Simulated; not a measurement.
SiS2:

```xyz
6
Lattice="-2.7796 2.7796 4.3370 2.7796 -2.7796 4.3370 2.7796 2.7796 -4.3370" Properties=species:S:1:pos:R:3 pbc="T T T"
S     1.3898    1.5732    3.2527
S     1.5732   -1.3898    5.4212
S     1.2064    4.1694    1.0842
S     1.3898    1.2064   -1.0842
Si    0.0000    0.0000    0.0000
Si    0.0000    2.7796    2.1685
```

The cell comes from a database or a generator and needn't be the stable form of this composition.

Base run:

| Item | Value |
| --- | --- |
| Program | unnamed code |
| Functional | PBE0 |
| Potentials or basis | built-in PAW |
| Cutoff | 420 eV |
| Density cutoff | 1680 eV |
| k mesh | 4 × 4 × 4 |
| Occupations | fixed |
| Spin | no spin polarisation |

Its results: band gap on the k mesh 5.06 eV, direct; largest force 0.051 eV/Å.

Question: The run is repeated on the same cell with these changes: functional from PBE0 to HSE06; level from pbe0 to hse06. What comes out?

Answer: Band gap on the k mesh 4.34 eV, direct; largest force 0.041 eV/Å.

Caveats: the k mesh misses the band edges, so the gap on the mesh is wider than the one along the path; the PAW data sets come from PBE, with cores solved anew for the run's functional, which leaves a small shift of forces and pressure.

Not every run made on this cell is shown here.

Wall-clock times with 6 atoms in the input: HSE06 band structure, 31 s; PBE0 band structure, 32 s. They ran on one NVIDIA H100 GPU, with 2 threads of AMD EPYC 7R13 (Zen 3). This isn't a like-for-like benchmark. The hosts were shared, and the program was a development build.
